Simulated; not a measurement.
**CuCl2: computed properties**

Level of theory: DFT r2SCAN, scalar-relativistic, plane waves, PAW.

Plane waves to 500 eV, a k mesh through Γ of 10×10×6 on the computed 3-atom cell and Gaussian smearing (0.02 eV); collinear spin from starting moments 0.63 0.19 0.19 μB.

The structure is relaxed at this level of theory with its symmetry kept. Whether it is the stable form of this composition wasn't checked.

The structure is monoclinic, space group C2/m (No. 12). Conventional cell: a = 6.945 Å, b = 3.307 Å, c = 6.804 Å, α = 90.00°, β = 118.67°, γ = 90.00°. Cu (site symmetry 2/m) has 4 Cl at 2.28 Å as nearest neighbours. Around Cl (site symmetry m) lie 2 Cu at 2.28 Å.

```json
{
  "Volume per atom": "22.85 Å³",
  "Formation energy from the elements' standard states (uncorrected)": "-0.751 eV/atom",
  "Generalised Kohn–Sham band gap": "0.72 eV, indirect from (-0.042, -0.042, -0.495) to (-0.120, 0.135, 0.484)",
  "Löwdin character of the top 1 eV of the valence band": "Cl 3p 58 %, Cu 3d 41 %",
  "Löwdin character of the lowest 1 eV of the conduction band": "Cu 3d 52 %, Cl 3p 46 %",
  "Electron masses at the edge by Cartesian direction of the standard setting (m_e; degenerate bands sorted by energy; no spin-orbit coupling)": "x: 4.3; y: 0.73; z: 1.7",
  "Hole masses at the edge by Cartesian direction of the standard setting (m_e; degenerate bands sorted by energy; no spin-orbit coupling)": "x: over 30; y: 0.40; z: 13",
  "Bader charges (e)": "Cu (1 in the cell) 1.00, Cl (2 in the cell) -0.50",
  "Total moment": "1.00 μB per cell",
  "Site moments (μB; atoms counted from 1 over the whole cell)": "Cu (atom 1) 0.58, Cl (atom 2) 0.17, Cl (atom 3) 0.17"
}
```

The state reached may not be the lowest one. Each cell of CuCl2 holds layers, and where no dispersion correction was added their binding is poorly described.

Only this magnetic start was tried.

Cost: 3 runs of about 5.2 core-minutes in all, on Arm Neoverse V2 (shared hosts).